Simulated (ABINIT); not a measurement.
SnSeS in ABINIT: the effect of functional

SnSeS:

```
Sn Se S
1.0
     3.76020    0.00000    0.00000
    -1.88010    3.25643    0.00000
     0.00000    0.00000    6.36403
Sn Se S
1 1 1
Cartesian
  0.0000 2.1710 0.0487
  0.0000 0.0000 4.8221
  1.8801 1.0855 1.4933
```

The cell comes from a database or a generator and needn't be the stable form of this composition.

Alike in all runs:

| Item | Value |
| --- | --- |
| Program | ABINIT 10.8.3 (patched build) |
| Task | band structure |
| k mesh | 8 × 8 × 4 |
| Occupations | fermi-dirac, width 0.05 eV |
| Spin | no spin polarisation |

Q: One run gave: gap on the mesh 1.28 eV; pressure -0.1 GPa; largest force 0.02 eV/Å. Which functional did it use?
A. PBEsol
B. r2SCAN
C. LDA

A: B.

| functional | potentials or basis | cutoff | gap on the mesh (eV) | pressure (GPa) | largest force (eV/Å) |
| --- | --- | --- | --- | --- | --- |
| LDA | JTH PAW LDA v2.0 | 599 eV | 0.84 | -2.3 | 0.08 |
| PBEsol | JTH PAW PBE v2.0 | 599 eV | 0.92 | -0.7 | 0.05 |
| r2SCAN | JTH PAW PBE v2.0 | 707 eV | 1.28 | -0.1 | 0.02 |

Caveats: spin-orbit coupling is left out, which moves the levels of the heavy elements; the PAW data sets were made with another functional, which shifts forces and pressure a little (some runs); this functional lacks dispersion, which binds the layers, so the pressure and a relaxed spacing across them are unreliable (some runs).

Wall-clock times with 3 atoms in the input: LDA band structure, 99 s; PBEsol band structure, 1.8 min; r2SCAN band structure, 8.2 min. They ran on one thread of AMD EPYC 7R13 (Zen 3). Launch command: `abinit run.abi > log 2>&1`. This isn't a like-for-like benchmark. The hosts were shared, so the times are rough.
